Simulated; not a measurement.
Zn: the effect of functional

The system is Zn.

```
CELL_PARAMETERS angstrom
0.00000 1.95159 1.95159
1.95159 0.00000 1.95159
1.95159 1.95159 0.00000
ATOMIC_POSITIONS crystal
Zn 0.00000 0.00000 0.00000
```

This isn't the form of Zn at room conditions, which is hcp.

The cell isn't the ideal one: volume scaled by 0.98.

Alike in all runs:

| Item | Value |
| --- | --- |
| Program | unnamed code |
| Task | single point |
| Potentials or basis | all-electron LAPW, scalar-relativistic |
| Basis error allowed | 0.001 eV/atom |
| k mesh | 12 × 12 × 12 |
| Occupations | fermi-dirac, width 0.05 eV |
| Spin | no spin polarisation |

One run gave: pressure -3.9 GPa. Which functional did it use?
A. r2SCAN
B. LDA
C. PBEsol

C.

```csv
functional,cutoff,pressure (GPa)
LDA,244 eV (chosen from the basis error),-7.4
PBEsol,244 eV (chosen from the basis error),-3.9
r2SCAN,243 eV (chosen from the basis error),-3.3
```

Wall time of the runs: LDA single point, 4.7 s; PBEsol single point, 4.8 s; r2SCAN single point, 5.8 s. They ran on one thread of Arm Neoverse V1. Each time covers all that its run computed. The hosts were shared, and the program was a development build.
